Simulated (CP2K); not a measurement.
Runs of CP2K 2026.2 on TaN. The structure is cubic, space group Fm-3m (No. 225). The conventional cell has a = 4.423 Å, b = 4.423 Å, c = 4.423 Å, α = 90.00°, β = 90.00°, γ = 90.00°. Ta (site symmetry m-3m) is surrounded by 6 N at 2.21 Å. N (site symmetry m-3m) has 6 Ta at 2.21 Å as nearest neighbours. The cell comes from a database or a generator and needn't be the stable form of this composition.

| level | potentials or basis | smearing | EPS_DEFAULT | NGRIDS | points a segment of the path (NPOINTS) | bands added on the path | CUTOFF of the grids | gap on the mesh (eV) | pressure (GPa) |
| --- | --- | --- | --- | --- | --- | --- | --- | --- | --- |
| LDA | GTH_POTENTIALS Ta GTH-PADE-q13, N GTH-PADE-q5; TZVP-MOLOPT-PBE-GTH basis | fermi-dirac 0.0259 eV | 1.0E-10 | 4 | 6 | 6 | 450 Ry | none | -119.4 |
| PBE | POTENTIAL_UZH Ta GTH-PBE-q13, N GTH-PBE-q5; TZVP-MOLOPT-PBE-GTH basis | fermi-dirac 0.05 eV | 1.0E-9 | 5 | 6 | 6 | 450 Ry | none | -5.8 |
| PBEsol | POTENTIAL_UZH Ta GTH-PBE-q13, N GTH-PBE-q5; TZVP-MOLOPT-PBE-GTH basis | fermi-dirac 0.1 eV | 1.0E-10 | 5 | 8 | 2 | 450 Ry | none | (a) |
| TB-mBJ | POTENTIAL_UZH Ta GTH-PBE-q13, N GTH-PBE-q5; TZVP-MOLOPT-PBE-GTH basis | fermi-dirac 0.01 eV | 1.0E-9 | 4 | 10 | 6 | 675 Ry | none | - |
| r2SCAN | POTENTIAL_UZH Ta GTH-SCAN-q13, N GTH-SCAN-q5; TZVP-MOLOPT-SCAN-GTH basis | fermi-dirac 0.0259 eV | 1.0E-9 | 5 | 8 | 4 | 675 Ry | none | -11.9 |

Alike in all rows: task band structure; no spin polarisation; cell as given; k mesh 10 × 10 × 10.

Q: Fill in the values left out.

A: (a) -13.1.

Caveats: spin-orbit coupling is left out, which moves the levels of the heavy elements; the basis of atomic orbitals isn't converged, which shifts pressures, moduli and gaps; the potentials were made for another functional, which shifts forces and pressure (some runs); the pressure on the cell as given is tens of GPa (some runs); this is a model potential without an energy functional, so only levels have meaning (some runs).

A k mesh can miss the band edges, and the runs leave out spin-orbit coupling on Ta.

A gap of «none» marks a metal or a gap under the smearing width.

Wall time of the runs with 2 atoms in the input: PBE band structure, 63 s; LDA band structure, 75 s; PBEsol band structure, 81 s; r2SCAN band structure, 2 min; TB-mBJ band structure, 6.3 min. They ran on 2 threads of Arm Neoverse V1. Launch command: `OMP_NUM_THREADS=2 cp2k.psmp -i tan_bands.inp -o tan_bands.out`. This isn't a like-for-like benchmark. The hosts were shared with other jobs, which can slow a run.
